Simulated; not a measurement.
# ZrSnTe (P4/nmm): a series of runs

The runs below take ZrSnTe through band structure, with revPBE, BLYP, r2SCAN.

All numbers are computed with an electronic-structure code; they aren't measurements. Logs are shortened: lines on timing, memory, paths and dates and some standing lists are left out, and cuts for length are marked.

## (1) The structure

Symmetry: P4/nmm, No. 129, tetragonal system. Conventional cell: a = 4.097 Å, b = 4.097 Å, c = 8.786 Å, α = 90.00°, β = 90.00°, γ = 90.00°. Te (site symmetry 4mm) has 5 Zr at 3.07 to 3.13 Å as nearest neighbours. Sn (site symmetry -4m2) has 4 Sn at 2.90 Å and 4 Zr at 3.09 Å as nearest neighbours. Zr (site symmetry 4mm) has 5 Te at 3.07 to 3.13 Å and 4 Sn at 3.09 Å as nearest neighbours.

The cell comes from a database or a generator and needn't be the stable form of this composition.

## (2) Band structure, revPBE

Contents of input.yaml:

```yaml
crystal:
  lattice:
    - [4.09707926, 0.0, 0.0]
    - [0.0, 4.09707926, 0.0]
    - [0.0, 0.0, 8.78583658]
  atoms:
    - { symbol: Te, position: [0.0, 0.5, 0.38058654] }
    - { symbol: Te, position: [0.5, 0.0, 0.61941346] }
    - { symbol: Sn, position: [0.5, 0.5, 0.0] }
    - { symbol: Sn, position: [0.0, 0.0, 0.0] }
    - { symbol: Zr, position: [0.0, 0.5, 0.73643463] }
    - { symbol: Zr, position: [0.5, 0.0, 0.26356537] }
hamiltonian:
  xc: revpbe
  pseudopotentials: { kind: paw }
kpoints:
  mp_grid: { grid: [5, 5, 3] }
  band_path:
    path:
      - [[0.0, 0.0, 0.0], [0.0, 0.5, 0.0], [0.5, 0.5, 0.0], [0.0, 0.0, 0.0], [0.0, 0.0, 0.5], [0.0, 0.5, 0.5], [0.5, 0.5, 0.5], [0.0, 0.0, 0.5]]
      - [[0.0, 0.5, 0.0], [0.0, 0.5, 0.5]]
      - [[0.5, 0.5, 0.0], [0.5, 0.5, 0.5]]
    npoints: 14
scf:
  occupations: { method: fermi_dirac, width: 0.05 }
  n_extra_bands: 15
output:
  forces: true
  stress: true
  eigenvalues: true
  fatbands: true
```

Potentials or basis: built-in PAW.

The run is started by

```bash
$ dft run input.yaml --threads 2 --pin off --max-ram 5632MiB --backend cpu --events-out ev --progress --plain --runs-dir out
```

What it wrote:

```text
Warning: RAYON_NUM_THREADS=2 ignored (pool sized by the plan → 2); use --threads N
scf.n_extra_bands = 15 over 42 filled bands (N_el = 84.0): the run solves 57 bands
Engine: dft, aarch64-unknown-linux-gnu
Pseudopotentials: kind: paw
Pseudopotential: Te, paw, valence charge 16, recommended cutoff 420 eV (normal), Te.paw
Pseudopotential: Sn, paw, valence charge 14, recommended cutoff 420 eV (normal), Sn.paw
Pseudopotential: Zr, paw, valence charge 12, recommended cutoff 420 eV (normal), Zr.paw
Functional definition: revPBE
  parameter kappa = 1.245
  parameter beta = 0.06672455060314922
  exchange = pbe_x(kappa = kappa, mu = beta*pi^2/3)
  correlation = pbe_c(beta = beta)
Crystal: 6 atoms, lattice volume = 147.480 Å³
Basis set: ecut = 420 eV, 2901 PW (Γ), exchange–correlation on 60×60×120 points (8 copies of the dense FFT grid, shifted against one another)
Bands: 57, of which v1, the nominal top of the filled ones, is band 42 counted from 1 (41 counted from 0)
Symmetry: 16 space group operations
Space group: P4/nmm (ITA 129), of the structure as read, at distance tolerance 5.3e-5 Å
k-points: 12 of 75
Non-local potential: Te, projectors of the file, l = 0: 2, l = 1: 2, l = 2: 2, l = 3: 2
Non-local potential: Sn, projectors of the file, l = 0: 2, l = 1: 2, l = 2: 2, l = 3: 2
Non-local potential: Zr, projectors of the file, l = 0: 3, l = 1: 2, l = 2: 2, l = 3: 2
PAW form: soft (Blöchl's): semilocal exchange-correlation on the pseudo side does not see the compensation charge
PAW frozen core: Te, regenerated for the run's functional, and the local potential with it (the file was generated under x = pbe(κ = 0.804, μ = 0.2195149727645171), c = pbe(β = 0.06672455060314922))
PAW frozen core: Sn, regenerated for the run's functional, and the local potential with it (the file was generated under x = pbe(κ = 0.804, μ = 0.2195149727645171), c = pbe(β = 0.06672455060314922))
PAW frozen core: Zr, regenerated for the run's functional, and the local potential with it (the file was generated under x = pbe(κ = 0.804, μ = 0.2195149727645171), c = pbe(β = 0.06672455060314922))
PAW one-centre angular grid: Te, 590 points (default); XC on 64 Gauss nodes
PAW one-centre angular grid: Sn, 590 points (default); XC on 64 Gauss nodes
PAW one-centre angular grid: Zr, 590 points (default); XC on 64 Gauss nodes
Initial density: superposition of atomic densities (neutral atoms: chi_scale 0, normalization atom), corrected by the library's trained network
Initial wavefunctions: pseudopotential atomic-orbital guess
Functional: x = revpbe(κ = 1.245, μ = 0.2195149727645171), c = pbe(β = 0.06672455060314922)
SCF iter   1: F=—  HF=-34414.437233 eV  |F-HF|=—  |Δ(HF+E_count)|=         —  Δρ=4.18e-3  dr2=4.97e-2  ethr=1.77e-3  ⟨swp⟩=6.5  Hψ=2995  notcnv=0  defer=14
preconditioner: auto → Kerker (q_TF=auto, 2.484 Å⁻¹)  [metal: Δε(μ)=0.056 eV  Ē_g=8.007 eV  σ=0.050 eV  W_gap=0.26  n_scr=38 (ndim 8)  ℏωp=16.2 eV  f_vac=0.000  D(μ)=2.45/eV (n_scr^D=16)]
SCF iter   2: F=—  HF=-34414.436863 eV  |F-HF|=—  |Δ(HF+E_count)|=   3.70e-4  Δρ=2.49e-3  dr2=2.39e-2  ethr=5.92e-5  ⟨swp⟩=1.4  Hψ=798  notcnv=0  defer=33
SCF iter   3: F=—  HF=-34414.436308 eV  |F-HF|=—  |Δ(HF+E_count)|=   5.55e-4  Δρ=4.16e-4  dr2=1.52e-3  ethr=2.85e-5  ⟨swp⟩=2.0  Hψ=862  notcnv=0  defer=33
SCF iter   4: F=—  HF=-34414.436130 eV  |F-HF|=—  |Δ(HF+E_count)|=   1.78e-4  Δρ=2.13e-4  dr2=5.00e-4  ethr=1.81e-6  ⟨swp⟩=1.2  Hψ=641  notcnv=0  defer=33
SCF iter   5: F=—  HF=-34414.436056 eV  |F-HF|=—  |Δ(HF+E_count)|=   7.36e-5  Δρ=6.88e-5  dr2=2.46e-5  ethr=5.96e-7  ⟨swp⟩=2.0  Hψ=736  notcnv=0  defer=33
SCF iter   6: F=—  HF=-34414.436069 eV  |F-HF|=—  |Δ(HF+E_count)|=   1.30e-5  Δρ=2.18e-5  dr2=1.26e-6  ethr=2.93e-8  ⟨swp⟩=2.0  Hψ=808  notcnv=0  defer=33
SCF iter   7: F=—  HF=-34414.436070 eV  |F-HF|=—  |Δ(HF+E_count)|=   3.11e-7  Δρ=7.86e-6  dr2=1.34e-7  ethr=1.50e-9  ⟨swp⟩=2.1  Hψ=843  notcnv=0  defer=33
SCF iter   8: F=-34414.436070 eV  HF=-34414.436070 eV  |F-HF|=3.99e-9  |Δ(HF+E_count)|=   2.68e-8  Δρ=2.77e-6  dr2=1.67e-8  ethr=1.19e-10  ⟨swp⟩=10.5  Hψ=2997  notcnv=0
SCF 1 converged in 8 iterations: F = -34414.436070 eV  dr2 = 1.67e-8
NSCF: frozen V_eff on 129 k-points
SCF converged after 8 iterations
Free energy (F): -34414.436070 eV
Harris-Foulkes:  -34414.436070 eV  (|F-HF|=3.99e-9)
Internal energy: -34414.415963 eV  (E = F + TS)
E sigma→0 (E₀):  -34414.426016 eV
Entropy (-TS):   -0.020107 eV (-3.351 meV/atom)
Fermi energy:    13.503571 eV
--- Per-component energies (eV) ---
  E_band       = -718.897607
  E_kinetic    = 1402.781590
  E_local      = -4845.811229  (includes V_loc(G=0)·N_el)
  E_nonlocal   = -526.996309
  E_hartree    = 2836.762563
  E_xc         = -1339.540530
  E_vxc        = -783.526890  (∫ρ·V_xc dr)
  E_paw        = -23544.801350  (= ΣΔE_a)
  E_vpaw       = -1638.874493  (= ΣTr[D̂ρ^β])
  E_aug_tail   = -0.000324  (compensation charges beyond the density's cutoff)
  E_ewald      = -8396.681004
  E_core_change = -0.129369  (= ΣΔE_core)
  E_smearing   = -0.020107  (= −TS)
  E_closure    = 0.000000  (closes the sum)
  Σ components = -34414.436070   (vs F -34414.436070, Δ=0.00e0)
--- Forces (eV/Å), atoms counted from 1 ---
  atom   1  Te    -0.00000000     0.00000000     0.09192297
  atom   2  Te     0.00000000     0.00000000    -0.09192297
  atom   3  Sn    -0.00000000     0.00000000    -0.00000000
  atom   4  Sn     0.00000000     0.00000000    -0.00000000
  atom   5  Zr     0.00000000     0.00000000    -0.11326782
  atom   6  Zr    -0.00000000     0.00000000     0.11326782
  max |Σ_I F_I| component: 0.00e0 eV/Å
--- Stress (GPa, compression-positive) ---
        1.815453      -0.000000       0.000000
       -0.000000       1.815453      -0.000000
        0.000000      -0.000000       1.812683
  P = ⅓ Tr σ = 1.8145 GPa (18.145 kbar)
--- Band table (eV; the first three rows and the last of 12) ---
  k-point 0: bands = ["-36.3801", "-36.3798", "-23.9050", "-23.8958", "-23.8941", "-23.8890", "-23.8841", "-23.8841", "-23.8802", "-23.8746", "-23.8746", "-23.8740", "-14.4235", "-14.4235", "-14.4231", "-14.4231", "-14.3552", "-14.3406", "-8.5384", "-8.3243", "-8.1713", "-8.1056", "-8.1056", "-7.9238", "-7.9238", "-7.9173", "-7.8526", "-7.7175", "0.4435", "2.0859", "2.7916", "8.8916", "8.9376", "10.1067", "10.1969", "10.1969", "10.9330", "10.9330", "11.6341", "12.2861", "12.2861", "12.9950", "13.5439", "13.5960", "14.0518", "14.1328", "14.2594", "14.2594", "15.8817", "16.5590", "16.5590", "16.9738", "17.3837", "18.4485", "18.6757", "18.7369", "20.4153"]
  k-point 1: bands = ["-36.3800", "-36.3799", "-23.9050", "-23.8958", "-23.8941", "-23.8890", "-23.8841", "-23.8841", "-23.8802", "-23.8746", "-23.8746", "-23.8740", "-14.4245", "-14.4245", "-14.4221", "-14.4221", "-14.3530", "-14.3428", "-8.5384", "-8.3244", "-8.1713", "-8.1056", "-8.1056", "-7.9238", "-7.9238", "-7.9173", "-7.8526", "-7.7175", "0.5052", "1.8230", "3.0299", "8.1101", "10.1380", "10.2057", "10.2057", "10.2661", "10.8941", "10.8941", "11.4939", "11.9299", "12.3092", "12.3092", "13.8321", "13.8756", "14.0547", "14.1296", "14.4483", "14.4483", "15.7028", "16.2034", "16.2034", "16.9281", "17.3314", "17.5733", "19.0792", "19.8359", "19.8359"]
  k-point 2: bands = ["-36.3794", "-36.3792", "-23.9051", "-23.8979", "-23.8929", "-23.8888", "-23.8832", "-23.8823", "-23.8794", "-23.8757", "-23.8750", "-23.8742", "-14.4413", "-14.4410", "-14.4209", "-14.4205", "-14.3521", "-14.3404", "-8.4676", "-8.2807", "-8.1367", "-8.0901", "-8.0883", "-7.9506", "-7.9433", "-7.9413", "-7.8788", "-7.8046", "0.7180", "2.1573", "3.1099", "7.9920", "8.2380", "9.0964", "10.2279", "10.4616", "10.5442", "11.2417", "11.5645", "12.0566", "12.4033", "12.9342", "13.8162", "13.8791", "13.9197", "14.4172", "14.6625", "15.3884", "16.0590", "16.2552", "16.5637", "17.4844", "17.6123", "18.1005", "18.8881", "19.4137", "19.4195"]
  k-point 11: bands = ["-36.3767", "-36.3767", "-23.9024", "-23.9015", "-23.8877", "-23.8871", "-23.8856", "-23.8845", "-23.8760", "-23.8752", "-23.8745", "-23.8742", "-14.4622", "-14.4616", "-14.4600", "-14.4594", "-14.3391", "-14.3382", "-8.3307", "-8.2679", "-8.1280", "-8.1112", "-8.1092", "-8.0699", "-7.9259", "-7.9081", "-7.8763", "-7.8311", "1.8725", "2.0747", "5.4030", "6.5365", "7.8147", "8.1325", "8.6509", "9.2567", "9.8489", "10.4526", "10.4836", "10.8293", "11.3686", "11.4983", "14.7163", "14.8353", "15.0061", "15.1930", "15.2239", "15.6292", "15.8931", "16.3367", "16.8328", "16.9665", "17.8695", "18.1663", "19.1930", "19.6719", "20.2056"]
```

Run time: 28 s. Hardware: 2 threads of Arm Neoverse V1, shared host; peak memory 0.76 GiB.

Results:

```yaml
Free_energy: -34414.4361 eV
Pressure: 1.8 GPa
Largest_force: 0.113 eV/Å
Band_gap_on_the_k_mesh: none (metal or under the smearing width)
```

Forces on the atoms (eV/Å):
```
Te   0.000  0.000  0.092
Te   0.000  0.000 -0.092
Sn   0.000  0.000  0.000
Sn   0.000  0.000  0.000
Zr   0.000  0.000 -0.113
Zr   0.000  0.000  0.113
```

Levels at the corners of the path, in eV from the Fermi level:
```
point  band 38  band 39  band 40  band 41  band 42  band 43  band 44  band 45  band 46  band 47
    Γ    -2.57    -1.87    -1.22    -1.22    -0.51     0.04     0.09     0.55     0.63     0.76
    X    -2.72    -1.52    -1.52    -0.66    -0.66     0.56     0.56     1.41     1.41     1.73
    M    -3.63    -3.19    -3.19    -1.99    -1.99     1.72     1.72     1.73     1.73     2.34
    Γ    -2.57    -1.87    -1.22    -1.22    -0.51     0.04     0.09     0.55     0.63     0.76
    Z    -2.47    -2.38    -2.05    -1.19    -1.19     0.43     0.50     0.55     0.62     1.02
    R    -3.08    -1.41    -1.41    -0.38    -0.38     0.79     0.79     1.37     1.37     1.69
    A    -3.03    -2.94    -2.94    -2.15    -2.15     1.16     1.16     1.72     1.72     1.85
    Z    -2.47    -2.38    -2.05    -1.19    -1.19     0.43     0.50     0.55     0.62     1.02
    X    -2.72    -1.52    -1.52    -0.66    -0.66     0.56     0.56     1.41     1.41     1.73
    R    -3.08    -1.41    -1.41    -0.38    -0.38     0.79     0.79     1.37     1.37     1.69
    M    -3.63    -3.19    -3.19    -1.99    -1.99     1.72     1.72     1.73     1.73     2.34
    A    -3.03    -2.94    -2.94    -2.15    -2.15     1.16     1.16     1.72     1.72     1.85
```

Caveat: spin-orbit coupling is left out, which moves the levels of the heavy elements; the PAW data sets come from PBE, with cores solved anew for the run's functional, which leaves a small shift of forces and pressure.

## (3) Band structure, BLYP

Changes to input.yaml since step 2:

```diff
@@ -13,3 +13,3 @@
 hamiltonian:
-  xc: revpbe
+  xc: blyp
   pseudopotentials: { kind: paw }
@@ -30,2 +30,2 @@
   eigenvalues: true
-  fatbands: true
+  fatbands: false
```

Potentials or basis: built-in PAW.

The run is started by

```bash
$ dft run input.yaml --threads 2 --pin off --max-ram 5632MiB --backend cpu --events-out ev --progress --plain --runs-dir out
```

What it wrote:

```text
[... 84 lines left out ...]
  k-point 1: bands = ["-36.0837", "-36.0836", "-23.3586", "-23.3493", "-23.3464", "-23.3413", "-23.3343", "-23.3343", "-23.3302", "-23.3248", "-23.3248", "-23.3239", "-14.1160", "-14.1160", "-14.1136", "-14.1136", "-14.0437", "-14.0338", "-8.1467", "-7.9286", "-7.7723", "-7.7076", "-7.7076", "-7.5251", "-7.5251", "-7.5219", "-7.4526", "-7.3207", "0.8612", "2.1558", "3.3471", "8.6182", "10.3872", "10.6148", "10.6148", "10.6894", "11.3122", "11.3122", "11.9527", "12.3338", "12.6560", "12.6560", "14.1387", "14.3214", "14.3948", "14.4651", "14.8311", "14.8311", "16.1178", "16.5127", "16.5127", "17.5480", "17.8487", "18.0729", "19.5753", "20.2740", "20.2919"]
  k-point 2: bands = ["-36.0831", "-36.0830", "-23.3587", "-23.3513", "-23.3451", "-23.3410", "-23.3335", "-23.3327", "-23.3294", "-23.3259", "-23.3252", "-23.3241", "-14.1323", "-14.1321", "-14.1124", "-14.1120", "-14.0429", "-14.0314", "-8.0755", "-7.8851", "-7.7376", "-7.6920", "-7.6903", "-7.5553", "-7.5446", "-7.5427", "-7.4789", "-7.4083", "1.0693", "2.4471", "3.4658", "8.3478", "8.6851", "9.5528", "10.6279", "10.9184", "10.9798", "11.6593", "11.9229", "12.4762", "12.7825", "13.3088", "14.1776", "14.2712", "14.3375", "14.7733", "14.9537", "15.7248", "16.4321", "16.5815", "16.8585", "18.0065", "18.0458", "18.5317", "19.2643", "19.7697", "20.0216"]
  k-point 11: bands = ["-36.0805", "-36.0805", "-23.3559", "-23.3551", "-23.3399", "-23.3394", "-23.3360", "-23.3348", "-23.3260", "-23.3252", "-23.3247", "-23.3244", "-14.1526", "-14.1520", "-14.1504", "-14.1498", "-14.0301", "-14.0293", "-7.9367", "-7.8733", "-7.7298", "-7.7146", "-7.7129", "-7.6753", "-7.5272", "-7.5094", "-7.4774", "-7.4322", "2.1622", "2.3523", "5.7375", "6.8095", "8.3211", "8.6376", "9.1591", "9.7039", "10.3287", "10.8976", "10.9287", "11.2434", "11.7898", "11.9265", "15.1002", "15.2025", "15.3090", "15.4817", "15.5843", "15.9781", "16.1953", "16.7980", "17.1644", "17.3786", "18.1880", "18.5292", "19.7900", "20.1762", "20.7799"]
```

bands.tsv:

```text
[... 151 lines left out ...]
```

Wall time 17 s (2 threads of Arm Neoverse V1, shared host); peak memory 0.76 GiB.

What came out:

```
Free energy            : -34471.6852 eV
Pressure               : 5.7 GPa
Largest force          : 0.118 eV/Å
Band gap on the k mesh : none (metal or under the smearing width)
```

Forces in eV/Å, atoms in the order of the input:
```
Te   0.000  0.000  0.015
Te   0.000  0.000 -0.015
Sn   0.000  0.000  0.000
Sn   0.000  0.000  0.000
Zr   0.000  0.000 -0.118
Zr   0.000  0.000  0.118
```

Levels at the corners of the path, in eV from the Fermi level:
```
point  band 39  band 40  band 41  band 42  band 43  band 44  band 45  band 46
    Γ    -1.81    -1.25    -1.25    -0.49     0.01     0.20     0.51     0.59
    X    -1.48    -1.48    -0.65    -0.65     0.56     0.56     1.45     1.45
    M    -3.09    -3.09    -1.96    -1.96     1.62     1.62     1.69     1.69
    Γ    -1.81    -1.25    -1.25    -0.49     0.01     0.20     0.51     0.59
    Z    -2.35    -1.97    -1.22    -1.22     0.34     0.51     0.55     0.58
    R    -1.39    -1.39    -0.38    -0.38     0.77     0.77     1.42     1.42
    A    -2.89    -2.89    -2.09    -2.09     1.20     1.20     1.62     1.62
    Z    -2.35    -1.97    -1.22    -1.22     0.34     0.51     0.55     0.58
    X    -1.48    -1.48    -0.65    -0.65     0.56     0.56     1.45     1.45
    R    -1.39    -1.39    -0.38    -0.38     0.77     0.77     1.42     1.42
    M    -3.09    -3.09    -1.96    -1.96     1.62     1.62     1.69     1.69
    A    -2.89    -2.89    -2.09    -2.09     1.20     1.20     1.62     1.62
```

Caveat: spin-orbit coupling is left out, which moves the levels of the heavy elements; the PAW data sets come from PBE, with cores solved anew for the run's functional, which leaves a small shift of forces and pressure.

## (4) Band structure, r2SCAN

Changes to input.yaml since step 3:

```diff
@@ -13,3 +13,3 @@
 hamiltonian:
-  xc: blyp
+  xc: r2scan
   pseudopotentials: { kind: paw }
```

The run is started by

```bash
$ dft run input.yaml --threads 2 --pin off --max-ram 5632MiB --backend cpu --events-out ev --progress --plain --runs-dir out
```

Run time: 31 s. Hardware: 2 threads of Arm Neoverse V1, shared host; peak memory 1 GiB.

Results (log left out):

* Free energy: -34461.6584 eV
* Pressure: -0.1 GPa
* Largest force: 0.030 eV/Å
* Band gap on the k mesh: none (metal or under the smearing width)

Forces in eV/Å, atoms in the order of the input:
```
Te   0.000  0.000  0.027
Te   0.000  0.000 -0.027
Sn   0.000  0.000  0.000
Sn   0.000  0.000  0.000
Zr   0.000  0.000 -0.030
Zr   0.000  0.000  0.030
```

Stress tensor (GPa, compression positive):
```
-0.20  0.00  0.00
 0.00 -0.20  0.00
 0.00  0.00  0.03
```

Levels at the corners of the path, in eV from the Fermi level:
```tsv
point	band 40	band 41	band 42	band 43	band 44	band 45
Γ	-1.41	-1.41	-0.64	0.22	0.23	0.62
X	-1.69	-0.74	-0.74	0.63	0.63	1.60
M	-3.45	-2.17	-2.17	1.86	1.86	1.96
Γ	-1.41	-1.41	-0.64	0.22	0.23	0.62
Z	-2.09	-1.38	-1.38	0.62	0.63	0.66
R	-1.53	-0.46	-0.46	0.85	0.85	1.45
A	-3.17	-2.36	-2.36	1.35	1.35	1.86
Z	-2.09	-1.38	-1.38	0.62	0.63	0.66
X	-1.69	-0.74	-0.74	0.63	0.63	1.60
R	-1.53	-0.46	-0.46	0.85	0.85	1.45
M	-3.45	-2.17	-2.17	1.86	1.86	1.96
A	-3.17	-2.36	-2.36	1.35	1.35	1.86
```

Caveat: spin-orbit coupling is left out, which moves the levels of the heavy elements; the PAW data sets come from PBE, with cores solved anew for the run's functional, which leaves a small shift of forces and pressure.

## (5) Overview

```tsv
level	cutoff (eV)	gap on the mesh (eV)	pressure (GPa)	largest force (eV/Å)
revPBE	420	none	1.8	0.11
BLYP	420	none	5.7	0.12
r2SCAN	500	none	-0.1	0.03
```

Alike in all rows: task band structure; potentials or basis built-in PAW; no spin polarisation; cell as given; k mesh 5 × 5 × 3; smearing fermi-dirac 0.05 eV.

Every run on the cell as given and a fine mesh finds a metal. The pressure there spans -0.1 GPa (r2SCAN) to 5.7 GPa (BLYP); a positive pressure means that this level wants a larger cell, a negative one a smaller.

Caveats: spin-orbit coupling is left out, which moves the levels of the heavy elements; the PAW data sets come from PBE, with cores solved anew for the run's functional, which leaves a small shift of forces and pressure.

Total energies depend on the potentials used, so only differences within one code and one set of settings carry meaning.
